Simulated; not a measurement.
**AlGaN2: input, output and frames of a trajectory**

These are results of an electronic-structure code, DFT PBE, scalar-relativistic, plane waves, PAW, not measurements. The runs took a 420 eV cutoff, a shifted (0.5, 0.5, 0.5 steps) 2×2×2 mesh and Fermi–Dirac smearing (0.1 eV). The mesh is coarse. No spin polarisation.

32 atoms, starting at 1.06 times the perfect crystal's volume (space group P3m1); Langevin thermostat at 1200 K (friction 0.02 fs⁻¹), fixed cell; 35 steps of 2 fs. The run is short and not equilibrated.

The calculation finished and met its thresholds.

It took 12 min on 4 threads of AMD EPYC (Zen 3), on a shared host, peak memory 1.3 GiB.

Command:
```bash
dft run input.yaml --threads 4 --pin off --max-ram 9216MiB --backend cpu --events-out ev --progress --plain --runs-dir out
```

Input:
```yaml
crystal:
  lattice:
    - [4.8516555112, -2.8011046155, -5.2436399227]
    - [-4.8516555112, 2.8011046155, -5.2436399227]
    - [3.2344370076, 5.6022092309, 5.2436399227]
  atoms:
    - { symbol: Al, position: [0.2552317903, 0.2720464198, 0.4990362583] }
    - { symbol: Al, position: [0.7376517338, 0.7445837817, 0.4956051982] }
    - { symbol: Al, position: [0.0871829058, 0.5851446314, 0.7247920596] }
    - { symbol: Al, position: [0.6052424875, 0.1179543449, 0.7425083092] }
    - { symbol: Al, position: [0.4805197942, 0.510120538, -0.0013145653] }
    - { symbol: Al, position: [-0.0078596395, 0.0213359635, 0.0028654868] }
    - { symbol: Al, position: [0.8406663727, 0.3638080586, 0.2178792724] }
    - { symbol: Al, position: [0.3628731274, 0.9061264795, 0.2600333754] }
    - { symbol: Ga, position: [0.4435408551, 0.2995936109, 0.2409253168] }
    - { symbol: Ga, position: [0.9446420993, 0.7961915642, 0.2567752415] }
    - { symbol: Ga, position: [0.3064141588, 0.6708627052, 0.4804587039] }
    - { symbol: Ga, position: [0.8365433043, 0.1610955557, 0.5003284621] }
    - { symbol: Ga, position: [0.6960781244, 0.5433594494, 0.7424219885] }
    - { symbol: Ga, position: [0.2178302442, 0.0169903087, 0.7509338724] }
    - { symbol: Ga, position: [0.1029739336, 0.4268766913, 0.0127419078] }
    - { symbol: Ga, position: [0.5612528066, 0.9066634345, -0.0054103781] }
    - { symbol: "N", position: [0.6495987012, 0.5012219943, 0.2499438438] }
    - { symbol: "N", position: [0.125083213, 1.0006851299, 0.2319861032] }
    - { symbol: "N", position: [0.5297629624, 0.8713575013, 0.4789784308] }
    - { symbol: "N", position: [-0.0018792066, 0.3552482562, 0.466115839] }
    - { symbol: "N", position: [0.8932708769, 0.7307298523, 0.7559822091] }
    - { symbol: "N", position: [0.3824529144, 0.2351689243, 0.7356181511] }
    - { symbol: "N", position: [0.2761973666, 0.6309927458, 0.0097763251] }
    - { symbol: "N", position: [0.7525116952, 0.0989198571, -0.0217168948] }
    - { symbol: "N", position: [0.4049617741, 0.4400100732, 0.4684432125] }
    - { symbol: "N", position: [0.9459781287, 0.9486106227, 0.5139894532] }
    - { symbol: "N", position: [0.3012157453, 0.7909989327, 0.7354987904] }
    - { symbol: "N", position: [0.8012392336, 0.3243305132, 0.7652330417] }
    - { symbol: "N", position: [0.6752216393, 0.6916873603, -0.002176028] }
    - { symbol: "N", position: [0.1693117249, 0.1876574601, -0.0363600179] }
    - { symbol: "N", position: [0.0289069944, 0.5661502259, 0.2339594307] }
    - { symbol: "N", position: [0.5350017767, 0.0661292868, 0.2451298234] }
basis:
  ecutwfc: 420
kpoints:
  mp_grid: { grid: [2, 2, 2], shift: [0.5, 0.5, 0.5] }
hamiltonian:
  xc: pbe
scf:
  occupations: { method: fermi_dirac, width: 0.1034 }
  lower_state_search: "off"
  convergence: { dr2_threshold: 1.0e-07 }
output:
  forces: true
  stress: true
md:
  timestep: 2.0
  n_steps: 35
  ensemble: nvt_langevin
  temperature: 1200.0
  initial_velocities: maxwell_boltzmann
  seed: 78212
  friction: 0.02
```

Output (its end):
```
...
  E_closure    = -0.000000  (closes the sum)
  Σ components = -40732.148592   (vs F -40732.148592, Δ=0.00e0)
--- Forces (eV/Å), atoms counted from 1 ---
  atom   1  Al     1.48761913     0.75817702    -1.17467436
  atom   2  Al    -1.55422616     0.11108364     0.60741582
  atom   3  Al     0.31917242    -0.66492017     0.65310895
  atom   4  Al    -2.05807314     0.21337626    -0.97601363
  atom   5  Al     0.16976386     0.18620467     2.09227452
  atom   6  Al     1.68400727    -0.12429158    -2.06700715
  atom   7  Al    -2.84629291    -0.30576431    -0.71137277
  atom   8  Al     2.12146884     1.92909210    -1.33262727
  atom   9  Ga    -1.88146280     0.51582857    -1.41249799
  atom  10  Ga    -0.30994514     0.13577262    -1.04749755
  atom  11  Ga    -1.63091421    -1.09890807    -0.34327746
  atom  12  Ga    -1.14463965    -0.06971662     2.09503973
  atom  13  Ga     1.80423200    -0.93821882    -0.73500193
  atom  14  Ga     0.70487221     0.35425962     0.39014156
  atom  15  Ga     0.00803689    -0.95397337     0.34657643
  atom  16  Ga     1.20687839     2.82359590    -1.65284365
  atom  17  N      1.14505451     0.61125124    -0.90806684
  atom  18  N     -2.06087938    -1.08746193     1.45772284
  atom  19  N     -0.12489571    -0.98842287    -1.52490885
  atom  20  N      0.92555800    -1.23918373     0.59426053
  atom  21  N      0.87383171    -0.64421947    -0.86697251
  atom  22  N     -0.52098729     0.52506156    -1.71986225
  atom  23  N     -1.84128165    -0.34898622     0.25636121
  atom  24  N     -0.50189694     0.81506971     0.72990708
  atom  25  N     -0.10209920     0.14073882     0.88408501
  atom  26  N     -0.62127182     1.98727356     1.80332732
  atom  27  N     -2.27909648     0.15713730     2.22833316
  atom  28  N      0.02826318     0.52041261     0.42624816
  atom  29  N      1.83243783    -1.18285868    -0.35906829
  atom  30  N      0.30725212     0.36729111     0.71301876
  atom  31  N      1.82483225    -1.20029360     0.28535467
  atom  32  N      3.03467381    -1.30439937     1.26848511
  max |Σ_I F_I| component: 3.16e-5 eV/Å
--- Stress (GPa, compression-positive) ---
       -5.971221      -1.158630       0.446652
       -1.158630      -5.549654      -0.084072
        0.446643      -0.084104      -8.859518
  P = ⅓ Tr σ = -6.7935 GPa (-67.935 kbar)
--- MD trajectory: 35 steps, t = 0.0 → 70.0 fs ---
  final state: T = 1116.4 K   F+E_penalty+E_count = -40732.14859162 eV   E_kin = 4.617634 eV
```

Frames along the run (Å, eV/Å; dE is the potential energy from the first frame):

```xyz
32
Lattice="4.852 -2.801 -5.244 -4.852 2.801 -5.244 3.234 5.602 5.244" Properties=species:S:1:pos:R:3:forces:R:3 pbc="T T T" time_fs=0.00 dE_eV=0.0000 T_K=1162
Al    1.533    2.843   -0.148   -0.962   -0.831    2.419
Al    1.569    2.796   -5.174    0.475    0.884   -1.116
Al   -0.072    5.455    0.275   -0.307    1.846   -1.573
Al    4.766    2.795    0.101   -0.588   -0.313   -1.654
Al   -0.148    0.076   -5.201    0.765   -0.671   -0.842
Al   -0.132    0.098   -0.056   -0.436   -1.899    0.409
Al    3.018   -0.115   -5.173    0.550    0.594   -0.497
Al   -1.795    2.978   -5.291   -0.554   -1.549    0.971
Ga    1.478    0.947   -2.633    0.270   -0.978   -0.454
Ga    1.551    1.023   -7.782   -1.511   -0.407   -1.172
Ga   -0.214    3.712   -2.605    0.285   -0.336   -0.377
Ga    4.895    0.911   -2.608   -1.330    0.921    0.349
Ga    3.142    3.731   -2.606    0.292    0.646    0.357
Ga    3.403    3.644    2.706   -2.645    0.344   -1.133
Ga   -1.530    0.979   -2.712   -3.048    0.471    0.129
Ga   -1.693    0.937   -7.726    0.328    0.203   -0.496
N     1.528    0.985   -4.724   -0.570   -1.039    1.340
N    -3.498    3.752   -4.687    2.390    1.274    0.264
N    -0.108    3.640   -4.835    0.083    1.563    2.156
N    -0.225    3.612    0.591    1.428    0.484    0.579
N     3.234    3.780   -4.552   -1.122   -0.651   -1.063
N     3.094    3.709    0.619    0.655    0.369   -0.295
N    -1.690    1.049   -4.706   -0.559   -0.939    0.791
N     3.101   -1.952   -4.578    0.010    0.892    0.177
N     1.345    2.722   -1.974    1.104    1.096   -0.685
N     1.650    2.887   -7.239   -0.069   -0.970    1.360
N     0.003    5.492   -1.870    0.178    0.105    0.689
N     4.789    2.951   -1.889    0.239   -1.522   -0.638
N    -0.087    0.034   -7.179   -0.081   -0.098    0.729
N    -0.207   -0.152   -2.062    2.200    1.542    1.628
N    -1.850    2.816   -1.893    2.049   -0.767   -0.224
N     3.068    0.060   -1.867    0.482   -0.264   -2.127
32
Lattice="4.852 -2.801 -5.244 -4.852 2.801 -5.244 3.234 5.602 5.244" Properties=species:S:1:pos:R:3:forces:R:3 pbc="T T T" time_fs=14.00 dE_eV=0.9774 T_K=1066
Al    1.524    2.901   -0.041   -0.126   -0.619    0.576
Al    1.524    2.762   -5.195    0.703   -0.084   -0.668
Al   -0.116    5.466    0.404    1.173    0.707   -2.469
Al    4.776    2.766    0.014    0.221    1.407   -0.359
Al   -0.098    0.036   -5.157    0.471   -0.548   -0.709
Al   -0.088   -0.057   -0.073    0.060    0.619    2.137
Al    2.992   -0.116   -5.035    1.541    0.773   -1.097
Al   -1.775    2.958   -5.180    0.418   -1.013   -1.621
Ga    1.499    0.961   -2.628   -0.194    0.057    1.352
Ga    1.532    1.016   -7.777   -0.413   -1.750   -1.372
Ga   -0.256    3.754   -2.558    1.636   -1.548   -0.564
Ga    4.838    0.982   -2.554   -0.439   -2.151   -0.789
Ga    3.078    3.663   -2.581    1.277    1.264    0.930
Ga    3.381    3.712    2.646   -1.206   -0.906   -0.360
Ga   -1.551    0.987   -2.721   -1.327   -1.637    0.432
Ga   -1.748    0.984   -7.778    1.991   -0.537   -0.088
N     1.473    0.909   -4.499   -0.086    0.787   -2.056
N    -3.389    3.853   -4.722    0.476   -1.087    0.680
N    -0.012    3.776   -4.820   -1.515   -1.355    1.518
N    -0.148    3.646    0.569    0.114   -0.044    0.736
N     3.213    3.592   -4.518   -1.722    1.574   -1.167
N     3.212    3.824    0.665   -0.443   -1.203   -0.793
N    -1.713    0.923   -4.803   -0.433    0.874    2.001
N     3.122   -1.903   -4.547    0.383   -0.923   -0.927
N     1.497    2.773   -1.974   -0.662    0.587    0.492
N     1.626    2.803   -7.345    0.352    0.949    2.421
N     0.101    5.448   -2.011   -1.911    1.861    1.515
N     4.839    2.711   -1.945   -0.173    2.312   -0.142
N     0.114   -0.021   -7.004   -1.864   -0.189   -1.774
N    -0.051   -0.121   -1.911   -0.094    1.321   -0.731
N    -1.768    2.695   -1.975    0.479    1.301    0.846
N     3.085    0.085   -2.119    1.315   -0.797    2.053
32
Lattice="4.852 -2.801 -5.244 -4.852 2.801 -5.244 3.234 5.602 5.244" Properties=species:S:1:pos:R:3:forces:R:3 pbc="T T T" time_fs=28.00 dE_eV=0.3022 T_K=1071
Al    1.510    2.864    0.068    1.151   -0.656   -0.995
Al    1.480    2.703   -5.303   -0.170    0.737    1.092
Al   -0.114    5.457    0.343    0.096    2.079   -2.741
Al    4.858    2.799   -0.071   -0.240   -1.382    0.332
Al    0.058   -0.147   -5.155   -1.370    1.990   -1.116
Al   -0.029   -0.161    0.060   -0.082    1.076    1.032
Al    3.073   -0.101   -4.996    1.270    0.267   -1.354
Al   -1.728    2.941   -5.198    0.448   -1.334   -1.082
Ga    1.489    0.942   -2.557    1.770    1.630    0.303
Ga    1.502    0.931   -7.785    1.201    0.097   -1.108
Ga   -0.265    3.746   -2.500    3.179    0.747   -1.423
Ga    4.814    1.007   -2.591   -0.016   -2.432    0.095
Ga    3.075    3.614   -2.527    0.279    2.001   -0.895
Ga    3.319    3.746    2.611   -0.568   -0.579    0.668
Ga   -1.593    0.968   -2.703   -0.457   -0.872    0.520
Ga   -1.760    1.010   -7.823    0.816   -1.609    1.191
N     1.503    0.876   -4.482    0.386    0.368   -1.500
N    -3.251    3.863   -4.634   -1.169   -1.581    0.854
N    -0.118    3.742   -4.717    0.784   -0.231    0.488
N    -0.056    3.667    0.654   -0.909   -0.470    0.528
N     3.071    3.585   -4.608    0.608    0.580    0.426
N     3.363    3.704    0.557   -2.256   -0.395    1.265
N    -1.725    0.896   -4.680    0.655   -0.064    0.813
N     3.117   -1.959   -4.528    1.227    0.245   -1.077
N     1.507    2.851   -1.915   -1.190   -0.808    0.912
N     1.563    2.809   -7.215    0.522    0.237    0.133
N    -0.036    5.536   -1.874   -0.315    0.730    0.617
N     4.695    2.747   -2.020    2.020    1.481    0.849
N     0.118   -0.058   -7.054   -2.161   -0.465   -0.632
N     0.147   -0.013   -1.780   -3.070   -1.276   -1.075
N    -1.623    2.699   -1.934   -2.302    0.083    1.789
N     3.182    0.058   -2.028   -0.138   -0.192    1.092
32
Lattice="4.852 -2.801 -5.244 -4.852 2.801 -5.244 3.234 5.602 5.244" Properties=species:S:1:pos:R:3:forces:R:3 pbc="T T T" time_fs=42.00 dE_eV=-0.3528 T_K=1137
Al    1.539    2.813    0.067   -0.184   -0.710    0.146
Al    1.466    2.677   -5.379    0.147    0.442    2.782
Al   -0.176    5.590    0.230    1.623    0.053   -1.103
Al    5.005    2.740   -0.080   -2.050   -1.378    1.056
Al    0.135   -0.233   -5.241   -1.735    1.043   -0.145
Al    0.055   -0.114    0.251   -2.040   -0.415   -1.711
Al    3.194   -0.072   -5.052    0.365    0.017   -1.054
Al   -1.747    2.817   -5.227    0.760   -0.621    1.598
Ga    1.476    0.950   -2.489    0.410   -0.204   -0.485
Ga    1.467    0.858   -7.816    0.914    0.079    1.175
Ga   -0.195    3.758   -2.500    0.162    0.401   -0.451
Ga    4.851    0.998   -2.657   -0.874   -0.188    1.548
Ga    3.052    3.616   -2.479   -0.339    0.148   -1.488
Ga    3.222    3.724    2.583   -0.407   -0.446    0.894
Ga   -1.634    0.938   -2.667   -0.011    0.571    1.482
Ga   -1.752    0.937   -7.830   -0.094   -0.657    2.067
N     1.592    0.829   -4.634   -0.433    0.218    0.775
N    -3.359    3.729   -4.497    0.850    0.094   -1.004
N    -0.132    3.618   -4.620    1.081    1.014    0.126
N    -0.043    3.726    0.667   -0.215   -0.280    0.250
N     3.071    3.596   -4.680   -0.577    0.901    1.920
N     3.254    3.492    0.509    0.174    1.663    1.269
N    -1.681    0.953   -4.547   -0.317   -0.754   -1.167
N     3.193   -1.976   -4.512    0.742    0.740   -0.416
N     1.397    2.846   -1.828    0.787   -1.089   -0.194
N     1.504    2.816   -7.177    0.343   -0.512   -1.674
N    -0.196    5.644   -1.660    1.210   -0.440   -2.676
N     4.742    2.946   -1.928    1.362   -1.918   -0.473
N    -0.107   -0.168   -7.182   -0.180    1.824    0.500
N    -0.075   -0.061   -1.857   -0.158    0.253    0.095
N    -1.684    2.760   -1.730   -0.682   -0.020   -1.200
N     3.211    0.021   -1.802   -0.635    0.170   -2.446
32
Lattice="4.852 -2.801 -5.244 -4.852 2.801 -5.244 3.234 5.602 5.244" Properties=species:S:1:pos:R:3:forces:R:3 pbc="T T T" time_fs=56.00 dE_eV=0.3006 T_K=1207
Al    1.542    2.749    0.103   -0.549    0.129    0.426
Al    1.515    2.693   -5.287    0.260   -0.768   -0.025
Al   -0.150    5.704    0.103    0.860   -1.280    0.477
Al    5.052    2.596    0.003   -1.711    0.991   -0.124
Al    0.034   -0.244   -5.323   -0.142    1.125    1.646
Al   -0.026   -0.060    0.349   -0.214   -1.081   -2.631
Al    3.246   -0.044   -5.059    0.072   -0.368   -0.795
Al   -1.776    2.647   -5.180    1.217    1.954   -0.301
Ga    1.465    0.898   -2.439   -0.691   -0.913   -1.122
Ga    1.455    0.785   -7.827    0.357    0.672    1.140
Ga   -0.079    3.742   -2.516   -1.514   -0.074    0.408
Ga    4.851    0.989   -2.728   -0.722   -0.525    1.436
Ga    2.997    3.618   -2.453    1.190   -0.405   -1.221
Ga    3.144    3.693    2.574   -0.528   -0.646    0.444
Ga   -1.688    0.954   -2.615    0.047    0.517    0.986
Ga   -1.798    0.856   -7.768   -0.354    1.080   -0.044
N     1.671    0.787   -4.651   -2.345    0.883    0.994
N    -3.401    3.758   -4.504    1.540   -1.559   -0.964
N    -0.029    3.615   -4.529   -0.157    0.180   -0.592
N    -0.045    3.790    0.595    0.197   -0.178    0.226
N     3.065    3.684   -4.639    0.253   -0.155    1.420
N     3.175    3.490    0.588    1.505    1.438   -0.117
N    -1.562    0.929   -4.541   -1.293   -1.012   -1.159
N     3.349   -1.946   -4.538   -3.022    0.885    0.559
N     1.423    2.770   -1.769    0.176   -0.794   -0.707
N     1.469    2.660   -7.319    0.013    1.009    1.550
N    -0.190    5.628   -1.742    0.726   -0.362   -2.162
N     4.784    2.852   -1.966   -0.489   -0.993    0.686
N    -0.266   -0.127   -7.207    1.517    0.097    0.761
N    -0.296   -0.162   -1.917    2.017    1.276    0.925
N    -1.823    2.842   -1.695    1.343   -1.015   -2.330
N     3.093   -0.023   -1.884    0.441   -0.109    0.207
32
Lattice="4.852 -2.801 -5.244 -4.852 2.801 -5.244 3.234 5.602 5.244" Properties=species:S:1:pos:R:3:forces:R:3 pbc="T T T" time_fs=70.00 dE_eV=0.3088 T_K=1116
Al    1.471    2.690    0.168    1.488    0.758   -1.175
Al    1.613    2.634   -5.230   -1.554    0.111    0.607
Al   -0.121    5.705   -0.040    0.319   -0.665    0.653
Al    4.957    2.662    0.123   -2.058    0.213   -0.976
Al   -0.040   -0.157   -5.268    0.170    0.186    2.092
Al   -0.180   -0.089    0.224    1.684   -0.124   -2.067
Al    3.291   -0.038   -5.117   -2.846   -0.306   -0.711
Al   -1.799    2.618   -5.142    2.121    1.929   -1.333
Ga    1.478    0.802   -2.444   -1.881    0.516   -1.412
Ga    1.462    0.749   -7.780   -0.310    0.136   -1.047
Ga    0.015    3.701   -2.549   -1.631   -1.099   -0.343
Ga    4.832    0.935   -2.771   -1.145   -0.070    2.095
Ga    2.965    3.675   -2.412    1.804   -0.938   -0.735
Ga    3.065    3.631    2.596    0.705    0.354    0.390
Ga   -1.721    0.964   -2.575    0.008   -0.954    0.347
Ga   -1.822    0.818   -7.720    1.207    2.824   -1.653
N     1.486    0.779   -4.528    1.145    0.611   -0.908
N    -3.256    3.667   -4.667   -2.061   -1.087    1.458
N     0.020    3.679   -4.485   -0.125   -0.988   -1.525
N    -0.108    3.857    0.523    0.926   -1.239    0.594
N     3.072    3.701   -4.484    0.874   -0.644   -0.867
N     3.214    3.576    0.695   -0.521    0.525   -1.720
N    -1.576    0.858   -4.632   -1.841   -0.349    0.256
N     3.218   -1.913   -4.572   -0.502    0.815    0.730
N     1.456    2.667   -1.822   -0.102    0.141    0.884
N     1.512    2.574   -7.361   -0.621    1.987    1.803
N    -0.076    5.518   -2.016   -2.279    0.157    2.228
N     4.745    2.716   -1.917    0.028    0.520    0.426
N    -0.266   -0.026   -7.111    1.832   -1.183   -0.359
N    -0.211   -0.145   -1.870    0.307    0.367    0.713
N    -1.804    2.827   -1.851    1.825   -1.200    0.285
N     2.988   -0.060   -1.951    3.035   -1.304    1.268
```